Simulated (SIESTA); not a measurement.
# CrN under changes of volume

One of the cells (10.859 Å³/atom); the others are scaled copies at fixed shape and fractional positions:

```
Cr N
1.0
     0.00000    2.21443    2.21443
     2.21443    0.00000    2.21443
     2.21443    2.21443    0.00000
Cr N
1 1
Cartesian
  3.3216 3.3216 3.3216
  0.0000 0.0000 0.0000
```

The cell comes from a database or a generator and needn't be the stable form of this composition.

```yaml
Program: SIESTA 5.4.2
Functional: PBEsol
Potentials_or_basis: PseudoDojo 0.4 standard (PBEsol files)
Basis: DZP (energy shift 0.003 Ry; two zetas on semicore shells)
Grid_cutoff: 800 Ry
Energy_shift: 0.003 Ry
k_mesh: 10 × 10 × 10
Occupations: fermi-dirac, width 0.05 eV
Spin: collinear spin, ferromagnetic start
Starting_moments: "[3.0, 0.0] μB"
```

| volume (Å³/atom) | energy over the lowest point (meV/atom) | pressure (GPa) | moment (μB per cell) |
| --- | --- | --- | --- |
| 10.007 | 4.42 | 5.4 | 1.72 |
| 10.220 | 0.00 | 0.8 | 1.82 |
| 10.433 | 1.61 | -3.7 | 1.87 |
| 10.859 | 22.58 | -11.9 | 1.96 |
| 11.072 | 40.32 | -15.1 | 2.01 |
| 11.285 | ? | ? | ? |

Question: What does the run at 11.285 Å³/atom give?

Answer: Energy over the lowest point 62.21 meV/atom; pressure -18.2 GPa; moment 2.05 μB per cell.

Worked out: A Birch-Murnaghan fit of order 3 (a polynomial in V^(-2/3)) to the other rows has its minimum at 10.26 Å³/atom with B0 = V·E''(V) = 229 GPa and B' = 3.7. It gives 62.56 meV/atom at 11.285 Å³/atom, against the run's 62.21, and -dE/dV = -18.2 GPa, against -18.2. A parabola through the other rows of the moment, of slope 0.0713 μB per Å³/atom there, extrapolates to 2.02 μB, against the run's 2.05.

Energies are extrapolated to zero smearing.

Caveats: the basis of atomic orbitals isn't converged, which shifts pressures, moduli and gaps; a cell with one magnetic atom can't hold antiferromagnetic order, which such compounds often take.

Time and hardware: 6 timed runs behind this (PBEsol single point; inputs of 2 atoms) needed 4 to 5.3 min of wall time each (median 4.3 min), on one thread of AMD EPYC 7R43 (Zen 3). Launch command of the longest: `siesta CrN.fdf > CrN.out 2>&1`. The hosts were shared, so the times are rough.
